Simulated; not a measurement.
**SiC: from supercell energies to defect levels (Si interstitial)**

These are results of DFT PBE, scalar-relativistic, plane waves, PAW, not measurements. Settings: 420 eV cutoff, 2×2×2 k-mesh, shifted by half a step, Gaussian smearing of 0.01 eV, collinear spin in charge +1, +3 alone.

Host crystal, relaxed:

```yaml
crystal:
  lattice:
    - [3.09194, 0.00000, 0.00000]
    - [-1.54597, 2.67770, 0.00000]
    - [0.00000, 0.00000, 5.07429]
  atoms:
    - { symbol: Si, position: [0.33333, 0.66667, 0.49958] }
    - { symbol: Si, position: [0.66667, 0.33333, 0.99958] }
    - { symbol: C, position: [0.33333, 0.66667, 0.87542] }
    - { symbol: C, position: [0.66667, 0.33333, 0.37542] }
```

The Si interstitial was set at (0.000, 0.000, 0.208) of the host cell, in a supercell of 48 sites (504 Å³), relaxed at fixed cell in each charge q. The host's Kohn–Sham gap is 2.31 eV and its static dielectric constant 10.6 (mean). For each charge: the supercell's free energy over the neutral one with q electrons exchanged at the valence band top, F(q) − F(0) + qE_v; the image-charge term; and the term that aligns the potential far from the defect with the host's.

| q | F(q) − F(0) + qE_v (eV) | image charge (eV) | alignment (eV) |
| --- | --- | --- | --- |
| +3 | -7.611 | 2.183 | 0.806 |
| +2 | -5.947 | 0.970 | 0.641 |
| +1 | -3.016 | 0.243 | 0.382 |
| 0 | 0.000 | 0.000 | 0.000 |

Task: Add the terms and find the levels between neighbouring charges, ε(q/q′) = [A(q′) − A(q)]/(q − q′), with and without the two corrections.

Result: A(q): -4.623 eV for +3, -4.336 eV for +2, -2.391 eV for +1, 0.000 eV for 0.
```json
{"level": "(+3/+2)", "corrected (eV over E_v)": "0.29", "uncorrected (eV)": "1.66"}
{"level": "(+2/+1)", "corrected (eV over E_v)": "1.94", "uncorrected (eV)": "2.93"}
{"level": "(+1/0)", "corrected (eV over E_v)": "2.39", "uncorrected (eV)": "3.02"}
```

As a check, a point charge in a simple cubic cell of this volume has q²αe²/(2εL) = 0.242 q² eV (e² = 14.40 eV Å, α = 2.837, L = 7.96 Å); the shape of the real cell and the anisotropy of ε can change it somewhat. The term grows as q², so it pushes donor levels down and acceptor levels up. The program doubts the alignment for q = +2, so levels beside it are uncertain by about that term.

Task: Which of these charges is lowest with the Fermi level at the valence band top, at mid-gap and at the conduction band bottom?

Result: The line A(q) + qE_F that lies lowest gives the charge: +3 at E_F = 0.00 eV, +2 at E_F = 1.15 eV, +1 at E_F = 2.31 eV. (+1/0) falls outside this Kohn–Sham gap, so the change of charge isn't reached within it; the real gap is usually wider and may hold a localised level, while a level that comes from a carrier in the host's bands only marks the band edge and moves with it. In charge +1, 0 the cell has partly filled levels, from a carrier spread over the host's bands, a defect level that the small cell broadens into a band, or a degenerate defect level that the symmetric start can't split, so the levels beside it are doubtful. In charge 0 the extra carrier may sit in the host's bands, sampled away from their edge; a term of -0.08 eV would put the level beside it at that edge (it also undoes corrections that don't apply to a spread carrier) and isn't included above. Without the alignment that the program doubts, the level (+3/+2) would lie at -0.35 eV, outside the gap, so these runs don't decide whether the defect changes charge there. Without the alignment that the program doubts, the level (+2/+1) would lie at 2.59 eV, outside the gap, so these runs don't decide whether the defect changes charge there. Charges beyond those computed could lie lower near the band edges.

Task: The neutral defect forms at 10.22 eV with atoms taken from and returned to the elements. What are the formation energies at those three Fermi levels, and what share of sites would hold the defect at 1200 K with E_F at mid-gap, if the host still stood at that temperature?

Result: E_f = E_f(0) + A(q) + qE_F = 5.60, 8.19, 10.14 eV. In the dilute limit the share is exp(−E_f/k_BT) = exp(−8.190/0.1034) = 4.0×10⁻³⁵, leaving out degeneracy and vibrational entropy. This is the Si-rich limit; a poorer supply of Si, or a competing compound of it, raises E_f. The small cell and the narrow Kohn–Sham gap leave errors of tenths of an eV or more, which change the share by orders of magnitude.

Timing: 7 of the runs behind this (inputs of 2 to 49 atoms) took 1.4 s to 1.8 min of wall time each (median 42 s), on 1 to 4 threads of AMD EPYC 9R14 (Zen 4) or Arm Neoverse V1 (where recorded). Among them: PBE single point (48 atoms), 2.6 s on 4 threads; PBE relaxation (4 runs, 49 atoms), 42 s to 1.8 min each on 4 threads. Launch command of the longest: `dft run input.yaml --threads 4 --pin off --max-ram 6144MiB --backend cpu --events-out ev --progress --plain --runs-dir out`. The times give a sense of scale, and aren't a controlled comparison. Some machines were shared, so the times are rough. The program was a development build.
